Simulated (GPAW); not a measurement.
Crystal: Cu3Pd.

```xyz
4
Lattice="3.6970 0.0000 0.0000 0.0000 3.6970 0.0000 0.0000 0.0000 3.6590" Properties=species:S:1:pos:R:3 pbc="T T T"
Pd    0.0000    0.0000    0.0000
Cu    1.8485    1.8485    0.0000
Cu    1.8485    0.0000    1.8295
Cu    0.0000    1.8485    1.8295
```

- Program: GPAW 26.7.0
- Task: single point
- Functional: PBEsol
- Potentials or basis: PAW data sets generated in the run's folder for this functional
- Cutoff: 600 eV
- Basis: pw
- k mesh: 7 × 7 × 7
- Occupations: fermi-dirac, width 0.05 eV
- Spin: no spin polarisation

On this cell: pressure -2.5 GPa; largest force under 0.003 eV/Å; band gap on the k mesh none (metal or under the smearing width).

The same run follows on a disturbed copy (atoms moved at random, drawn with an rms of 0.05 Å):

```
Pd Cu
1.0
     3.69700    0.00000    0.00000
     0.00000    3.69700    0.00000
     0.00000    0.00000    3.65900
Pd Cu
1 3
Direct
  0.99107 0.01098 0.00423
  0.48881 0.48942 0.99614
  0.50330 0.99100 0.50230
  0.99838 0.48512 0.49362
```

What changes?

The energy (extrapolated to zero smearing) moves by +13.1 meV/atom; pressure -1.8 GPa; largest force 0.946 eV/Å; band gap on the k mesh none (metal or under the smearing width).

Forces on the atoms (eV/Å):
```
Pd   0.189 -0.894 -0.246
Cu   0.124  0.410  0.028
Cu  -0.271 -0.078 -0.014
Cu  -0.042  0.562  0.231
```

Stress tensor (GPa, compression positive):
```
-2.08  0.16 -0.05
 0.16 -2.01  0.36
-0.05  0.36 -1.36
```

Caveats: with these Cu and Au data sets, volumes or pressures lay over 1.5 % or 2 GPa off other programs in two to four cells of ten.

Of two timed runs behind this (PBEsol single point; inputs of 4 atoms), the shorter took 84 s of wall time and the longer 5.9 min, on one thread of Arm Neoverse V1. The hosts were shared, so the times are rough.
